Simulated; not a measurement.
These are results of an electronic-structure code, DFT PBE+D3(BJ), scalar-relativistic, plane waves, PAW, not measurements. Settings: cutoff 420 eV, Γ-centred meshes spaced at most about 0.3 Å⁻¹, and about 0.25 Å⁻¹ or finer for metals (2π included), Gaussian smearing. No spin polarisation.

All energies are static (0 K, no zero-point motion).

Two relaxed structures of AgP2:

A. Space group P-3m1 (No. 164), trigonal, a = 3.288 Å, c = 5.127 Å. Ag has 6 P at 2.70 Å; around P lie 3 P at 2.30 Å and 3 Ag at 2.70 Å.

B. Space group P2_1/c (No. 14), monoclinic, a = 6.173 Å, b = 5.020 Å, c = 7.745 Å, β = 114.1°. Ag is surrounded by 4 P at 2.47–2.65 Å and 1 Ag at 2.83 Å; P on its first site is surrounded by 3 P at 2.19–2.23 Å and 1 Ag at 2.47 Å; P on its second site is surrounded by 2 P at 2.19 Å and 3 Ag at 2.47–2.65 Å.

Question: Which would you expect to be lower, and how large is the difference?

Answer: B is lower, by 116 meV/atom. A has space group P-3m1 (No. 164), 16.0 Å³/atom and no gap on its mesh; B has space group P2_1/c (No. 14), 18.3 Å³/atom and a gap of 0.62 eV. Counting P atoms around Ag (those within 1.25 times the shortest such distance or 1.15 times the sum of covalent radii), A has Ag 6 and B has Ag 4. A and B both hold P–P nets. The lower one is the more open, so pressure narrows the difference. Origin: A, invented, then shaken at random and relaxed again; B, reached from a Materials Project cell.

Kohn–Sham gaps at this level usually fall short of measured ones. Cells relaxed within their symmetry can be saddle points.
